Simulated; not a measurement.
A run on SiO2 that went wrong

Intended: SiO2, PBE, plane waves and PAW. The input:

```yaml
crystal:
  lattice:
    - [3.9755720963, 2.29529762, 2.6165425814]
    - [-3.9755720963, 2.29529762, 2.6165425814]
    - [0.0, -4.59059524, 2.6165425814]
  atoms:
    - { symbol: Si, position: [0.71567092, 0.28432908, 0.5] }
    - { symbol: Si, position: [0.5, 0.71567092, 0.28432908] }
    - { symbol: Si, position: [0.28432908, 0.5, 0.71567092] }
    - { symbol: O, position: [0.30948823, 0.69051177, 0.5] }
    - { symbol: O, position: [0.5, 0.30948823, 0.69051177] }
    - { symbol: O, position: [0.69051177, 0.5, 0.30948823] }
    - { symbol: O, position: [0.0, 0.333518335, 0.666481665] }
    - { symbol: O, position: [0.666481665, 0.0, 0.333518335] }
    - { symbol: O, position: [0.333518335, 0.666481665, 0.0] }
basis:
  ecutwfc: 420
kpoints:
  mp_grid: { grid: [6, 6, 6] }
hamiltonian:
  xc: gga
scf:
  occupations: { method: gaussian, width: 0.02 }
output:
  forces: true
  stress: true
  eigenvalues: true
```

Command:

```bash
dft run input.yaml --threads 2 --pin off --max-ram 5120MiB --backend cpu --events-out ev --progress --plain --runs-dir out
```

The program printed:

```text
Error: YAML parse error: error: line 21 column 7: hamiltonian.xc: unknown variant `gga`, expected one of `lda`, `lda-pw`, `pw92`, `pbe`, `pbesol`, `rpbe`, `revpbe`, `blyp`, `pbe0`, `revpbe0`, `b3lyp`, `b3lyp5`, `hse06`, `wpbeh`, `hiss`, `lc_wpbe`, `cam_b3lyp`, `hf`, `r2scan`, `r2scanh`, `r2scan0`, `r2scan50`
  --> <input>:21:7
   |
19 |   mp_grid: { grid: [6, 6, 6] }
20 | hamiltonian:
21 |   xc: gga
   |       ^ hamiltonian.xc: unknown variant `gga`, expected one of `lda`, `lda-pw`, `pw92`, `pbe`, `pbesol`, `rpbe`, `revpbe`, `blyp`, `pbe0`, `revpbe0`, `b3lyp`, `b3lyp5`, `hse06`, `wpbeh`, `hiss`, `lc_wpbe`, `cam_b3lyp`, `hf`, `r2scan`, `r2scanh`, `r2scan0`, `r2scan50`
22 | scf:
23 |   occupations: { method: gaussian, width: 0.02 }
   |
```

Task: What is wrong, and how is it cured?

Result: The fault is a functional's name that the program doesn't know. The name isn't in the program's list. The cure is a listed name.

The change to the input:

```diff
 hamiltonian:
-  xc: gga
+  xc: pbe
```

With the mended input the run converges and gives a gap on the mesh of 5.72 eV, a pressure of 4.06 GPa.

The mended run took 4.5 s on 2 threads of Intel(R) Xeon(R) 6975P-C (Granite Rapids), on a shared host, peak memory 0.46 GiB.

This form isn't the usual stable structure of the compound.